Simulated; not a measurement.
# SiCl₄ on several surfaces: where does it stick?

Plane-wave DFT, PBE+D3(BJ), scalar-relativistic PAW potentials, cutoff 420 eV, no spin-orbit coupling; no spin polarisation. One SiCl₄ on the relaxed slab of each surface, relaxed from 2 starts; the lowest end is kept. E_ads counts from the clean slab and the free molecule, negative is bound, no zero-point or thermal terms.

| surface | area per molecule (Å²) | slab thickness (Å) |
| --- | --- | --- |
| W (Im-3m)(110), top plane W | 64 | 4.5 |
| TiO₂ (P4_2/mnm)(110), top plane O | 39 | 5.8 |
| Si₃N₄ (P6_3/m)(100), top plane Si closed with Cl | 44 | 5.4 |

Task: Order the surfaces by binding, and say what becomes of the molecule.

Result:
| surface | E_ads (eV) | ends as | lowest atom over the slab (Å) |
| --- | --- | --- | --- |
| W (Im-3m)(110), top plane W | -0.98 | one piece | 2.69 |
| TiO₂ (P4_2/mnm)(110), top plane O | -0.68 | one piece | 1.79 |
| Si₃N₄ (P6_3/m)(100), top plane Si closed with Cl | -0.32 | one piece | 2.90 |

Task: What does that mean for selective growth or etching at 600 K?

Result: Where it stays in one piece the residence time is τ = 10⁻¹³ s × exp(−E_ads/k_BT): W (Im-3m)(110), top plane W 10^-5 s, TiO₂ (P4_2/mnm)(110), top plane O 10^-7 s, Si₃N₄ (P6_3/m)(100), top plane Si closed with Cl 10^-10 s. The spread of 0.66 eV between the strongest and the weakest surface is 13 k_BT, which favours W (Im-3m)(110), top plane W. Selectivity in a process also hangs on barriers, coverage, defects and the groups that really cover the surface; few starts were tried, so lower ends can exist.

Spin-orbit coupling, left out, matters for the members with heavy elements. Slabs are thin, meshes coarse (errors of a tenth or two of an eV), and their faces ideal or simply closed, not reconstructed as in a reactor.

Cost: about 470 core-minutes for the runs cited, on AMD EPYC 9R45 (Zen 5), Arm Neoverse V2, AMD EPYC (Zen 3) (shared hosts).